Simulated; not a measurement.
A 5-atom cell of K2PdC2 (P-3m1) from a materials database was relaxed with 4 functionals, cell and atoms free, the symmetry of the start kept (meshes: PBE 6×6×4, r2SCAN 6×6×4, PBEsol 6×6×4, LDA 6×6×4). (Simulation; spin polarisation is off.)

The LDA result:
```
CELL_PARAMETERS angstrom
4.95382 0.00000 0.00000
-2.47691 4.29013 0.00000
0.00000 0.00000 5.19514
ATOMIC_POSITIONS crystal
K 0.66667 0.33333 0.72119
K 0.33333 0.66667 0.27881
Pd 0.00000 0.00000 0.00000
C 0.00000 0.00000 0.62130
C 0.00000 0.00000 0.37870
```

Space group P-3m1 (No. 164), trigonal; a = 4.954 Å, c = 5.195 Å in the conventional setting, 22.08 Å³ an atom. K is surrounded by 6 C at 2.91–3.37 Å; Pd is surrounded by 2 C at 1.97 Å; C is surrounded by 1 C at 1.26 Å and 1 Pd at 1.97 Å and 6 K at 2.91–3.37 Å.

(1) Order the functionals by the relaxed volume, smallest first.
A. PBEsol
B. PBE
C. r2SCAN
D. LDA

(2) How does the cell change with PBE?

(3) What lattice does r2SCAN give?

(4) Held at the r2SCAN cell, what mean stress do LDA and PBE find, and does its sign point to their own minimum?

Results:

(1) D (22.08 Å³/atom), A (23.40 Å³/atom), C (23.82 Å³/atom), B (24.61 Å³/atom).

(2) a = 5.184 Å, c = 5.287 Å; the volume differs by +11.4 % from LDA's. Around K lie 6 C at 3.04–3.49 Å; around Pd lie 2 C at 2.01 Å; around C lie 1 C at 1.27 Å and 1 Pd at 2.01 Å and 6 K at 3.04–3.49 Å.

(3) a = 5.110 Å, c = 5.267 Å; the volume differs by +7.9 % from LDA's. K has 6 C at 3.00–3.44 Å; Pd has 2 C at 2.00 Å; C has 1 C at 1.26 Å and 1 Pd at 2.00 Å and 6 K at 3.00–3.44 Å.

(4) Yes. LDA -2.61 GPa, and its relaxed volume is -7.3 % from r2SCAN's; PBE +1.15 GPa, and its relaxed volume is +3.3 % from r2SCAN's. Compression counts positive, so a positive stress asks for a larger cell.

Wall times with 5 atoms in the input: LDA single point, 2 s; PBE band structure, 2.8 s; PBE relaxation, 4.8 s; PBEsol relaxation, 5.6 s; LDA relaxation, 5.9 s; r2SCAN relaxation, 13 s. They ran on 4 threads of Arm Neoverse V2. Launch command: `dft run input.yaml --threads 4 --pin off --max-ram 5529MiB --backend cpu --events-out ev --progress --plain --runs-dir out`. The times give a sense of scale, and aren't a controlled comparison. The hosts were shared with other jobs. The program was a development build.
